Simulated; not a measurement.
# Notes on La₂MoO₆

```yaml
crystal:
  lattice:
    - [0.00000, 4.07375, 0.00000]
    - [4.07375, 0.00000, 0.00000]
    - [2.03688, 2.03688, -7.96519]
  atoms:
    - { symbol: O, position: [0.31000, 0.31000, 0.88000] }
    - { symbol: O, position: [0.69000, 0.19000, 0.12000] }
    - { symbol: O, position: [0.81000, 0.81000, 0.88000] }
    - { symbol: O, position: [0.19000, 0.69000, 0.12000] }
    - { symbol: O, position: [0.75000, 0.25000, 0.50000] }
    - { symbol: O, position: [0.25000, 0.75000, 0.50000] }
    - { symbol: La, position: [0.17400, 0.17400, 0.65200] }
    - { symbol: La, position: [0.82600, 0.82600, 0.34800] }
    - { symbol: Mo, position: [0.50000, 0.50000, 0.00000] }
```

Single point with r2SCAN, no spin polarisation. Cutoff 500 eV, PAW datasets, 7×7×7 Γ-centred k mesh, fermi-dirac filling (width 0.0327 eV).

(1) What is the character of the valence top and the conduction bottom?

(2) Describe some of the short contacts.

(3) Which atom feels the largest force, and which way?

(4) Metal or insulator? Give the gap.

Origin: a database entry at a rescaled volume. Caveats: atoms or cell far from equilibrium; f levels without a U or exact exchange are poorly placed.

## Answers

(1) Within 0.7 eV of the edges, the states project mainly on O p (85 %) below the gap and on Mo d (51 %) and O p (30 %) above it.

(2) O–Mo at 1.73 Å: least valence density 1.68 e/Å³ and ELF 0.37 there. La–O at 2.32 Å: least valence density 0.47 e/Å³ and ELF 0.18 there. Both are smooth PAW fields, read partly inside the augmentation spheres.

(3) The largest is on La7 (and as large on other atoms): 1.61 eV/Å, components (0.00, 0.00, 1.61). It makes 142° with the line to a nearest neighbour, O3 at 2.32 Å, pointing away from it.

(4) The gap is 3.40 eV, indirect (the least direct gap found is 3.59 eV).

The run behind this (9 atoms in its input) took 2.1 min of wall time on one thread (processor not recorded). The program was a development build.
